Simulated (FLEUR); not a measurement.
MnAu under changes of volume

One of the cells (16.503 Å³/atom); the others are scaled copies at fixed shape and fractional positions:

```
Au Mn
1.0
     3.20776    0.00000    0.00000
     0.00000    3.20776    0.00000
     0.00000    0.00000    3.20776
Au Mn
1 1
Direct
  0.00000 0.00000 0.00000
  0.50000 0.50000 0.50000
```

The cell comes from a database or a generator and needn't be the stable form of this composition.

```yaml
Program: FLEUR MaX-R8.1 (later development tree)
Functional: LDA
Potentials_or_basis: all-electron
Basis: FLAPW
Kmax: 4.15 1/bohr
k_mesh: 8 × 8 × 8
Occupations: fermi-dirac, width 0.05 eV
Spin: collinear spin, ferromagnetic start
Starting_moments: "[0.0, 4.001] μB"
```

```csv
volume (Å³/atom),energy over the lowest point (meV/atom),moment (μB per cell)
15.513,0.00,3.85
15.843,13.25,3.88
16.503,?,?
17.164,108.11,4.09
17.494,139.08,4.14
```

Q: What does the run at 16.503 Å³/atom give?

A: Energy over the lowest point 54.25 meV/atom; moment 3.97 μB per cell.

Worked out: A Birch-Murnaghan fit of order 2 (a polynomial in V^(-2/3)) to the other rows has no minimum within the range. It gives 53.56 meV/atom at 16.503 Å³/atom, against the run's 54.25. A parabola through the other rows of the moment, of slope 0.15 μB per Å³/atom there, gives 3.98 μB, against the run's 3.97.

Energies are extrapolated to zero smearing.

Time and hardware: 5 timed runs behind this (LDA equation of state; inputs of 2 atoms) took 1.9 to 2.5 min of wall time each (median 2.2 min), on one thread of Arm Neoverse N1. Launch command: `inpgen -f crystal.txt -profile fastHighL; fleur_MPI`. The hosts were shared, so the times are rough.
